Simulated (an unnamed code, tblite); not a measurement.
# Bi₂SO₂ with GFN2-xTB from a Python script

These are simulated results from tblite 0.8.0, not measurements. The cell began as a database structure and was relaxed with r2SCAN+rVV10 in plane waves (unnamed code). It may be hypothetical. All runs are without spin polarisation.

Space group Pnnm (No. 58), orthorhombic; a = 3.861 Å, b = 11.912 Å, c = 3.830 Å in the conventional setting, 17.61 Å³ an atom. Bi is surrounded by 4 O at 2.23–2.38 Å and 2 S at 3.05 Å; S is surrounded by 4 Bi at 3.05 Å; O is surrounded by 4 Bi at 2.23–2.38 Å.

tblite solves periodic systems at the zone centre alone, so the script builds a cluster of 3×1×3 conventional cells (90 atoms), which folds in a coarse mesh of k points.

Input script:

```python
import json
from ase import Atoms
from ase.build import make_supercell
from ase.units import Bohr, GPa, Hartree
from tblite.interface import Calculator

atoms = Atoms(['Bi', 'Bi', 'Bi', 'Bi', 'S', 'S', 'O', 'O', 'O', 'O'],
              cell=[[3.860678, 0.0, 0.0], [0.0, 11.911915, 0.0], [0.0, 0.0, 3.830203]],
              scaled_positions=[[0.424958, 0.856577, 0.5], [0.575042, 0.143423, 0.5], [0.924958, 0.643423, 0.0], [0.075042, 0.356577, 0.0], [0.0, -0.0, 0.0], [0.5, 0.5, 0.5], [0.447986, 0.749324, 0.0], [0.552014, 0.250676, 0.0], [0.947986, 0.750676, 0.5], [0.052014, 0.249324, 0.5]],
              pbc=True)
cluster = make_supercell(atoms, [[3, 0, 0], [0, 1, 0], [0, 0, 3]])
calc = Calculator('GFN2-xTB', cluster.numbers, cluster.positions / Bohr, lattice=cluster.cell[:] / Bohr, periodic=cluster.pbc)
calc.set('temperature', 0.02 / Hartree)
calc.set('max-iter', 150)
res = calc.singlepoint()
levels = res.get('orbital-energies') * Hartree
nv = round(res.get('orbital-occupations').sum() / 2)
cells = len(cluster) // len(atoms)
out = {'energy_per_cell': res.get('energy') * Hartree / cells, 'homo': levels[nv - 1], 'lumo': levels[nv],
       'stress': (-res.get('virial') * Hartree / cluster.get_volume() / GPa).tolist(), 'charges': res.get('charges')[:len(atoms)].tolist(), 'electrons': 2 * nv / cells}
json.dump(out, open('results.json', 'w'))
for key, value in out.items():
    print(key, value)
```

Command: `python run.py`.

What it printed:

```
------------------------------------------------------------
  cycle        total energy    energy error   density error
------------------------------------------------------------
      1     -284.1132441605  -2.8437423E+02   5.7136870E-01
      2     -292.5503593663  -8.4371152E+00   1.2732532E-01
      3     -292.9658440502  -4.1548468E-01   8.3860784E-02
      4     -293.0997405529  -1.3389650E-01   3.6162081E-02
      5     -293.0982753270   1.4652259E-03   9.8821711E-03
      6     -293.0964073230   1.8680040E-03   8.5676839E-03
      7     -293.1023168040  -5.9094811E-03   1.2270287E-03
      8     -293.1022579107   5.8893307E-05   1.5147180E-03
      9     -293.1023374672  -7.9556478E-05   2.1961960E-04
     10     -293.1023386264  -1.1592334E-06   2.3081853E-04
     11     -293.1023404914  -1.8649247E-06   8.1722574E-05
     12     -293.1023409420  -4.5064445E-07   1.4726217E-05
------------------------------------------------------------

energy_per_cell -886.1912160020647
homo -9.552506032206008
lumo -8.793654677265023
stress [[-8.532646691002778, 1.0574553034020574e-05, -7.373838452573657e-07], [1.0574553034067982e-05, -2.669143751872919, -2.7551270708523835e-06], [-7.37383845340788e-07, -2.7551270709199115e-06, -8.832563262875897]]
charges [1.0953437495222986, 1.0953516879339686, 1.0953566471693197, 1.095350538114592, -1.0076600642322842, -1.0076722136172243, -0.5915358282187781, -0.5915526427477062, -0.5915064829774717, -0.5915460723874331]
electrons 56.0
```

The cycle table is in hartree for the whole cluster, and the lines after it are in eV (the energy for one cell). The printed stress is in GPa and positive in compression, and the pressure is its mean diagonal.

GFN2-xTB gives a gap of 0.76 eV. On the same cell, plane-wave PBE (unnamed code, 6×2×6 k points and the special points) gives a gap of 0.86 eV and r2SCAN a gap of 1.20 eV; on shared hosts these took about 19 and 39 core-seconds on the 10-atom cell. Spin-orbit coupling, left out in all these runs, can cut or reorder the gap by tenths of an eV, up to about 1 eV with Pb or Bi. xTB was fitted to molecules, so gaps, charges and pressures of solids can be far off, and the gap also depends on the size of the cluster.

The same script was run on cells scaled at fixed shape and fractional coordinates:

```json
{"volume (Å³/atom)": "15.50", "energy (meV/atom)": "11.4", "pressure (GPa, positive in compression)": "10.32", "gap (eV)": "1.46"}
{"volume (Å³/atom)": "16.56", "energy (meV/atom)": "-22.4", "pressure (GPa, positive in compression)": "0.41", "gap (eV)": "1.14"}
{"volume (Å³/atom)": "17.61", "energy (meV/atom)": "0.0", "pressure (GPa, positive in compression)": "-6.68", "gap (eV)": "0.76"}
{"volume (Å³/atom)": "18.67", "energy (meV/atom)": "60.5", "pressure (GPa, positive in compression)": "-11.53", "gap (eV)": "0.43"}
{"volume (Å³/atom)": "19.73", "energy (meV/atom)": "149.4", "pressure (GPa, positive in compression)": "-15.26", "gap (eV)": "0.17"}
```

A Birch-Murnaghan fit puts the minimum at 16.61 Å³/atom, 5.7 % below the given cell, with a bulk modulus of 129 GPa at fixed shape.

xTB was fitted mostly to molecules, and a small cluster samples few k points, so gaps, pressures and kinks along a curve can be far from a solid's.

Spin-orbit coupling is left out; in compounds of Pb, Bi, Tl or Hg it can lower a gap by up to about 1 eV, split its edges or invert the bands.
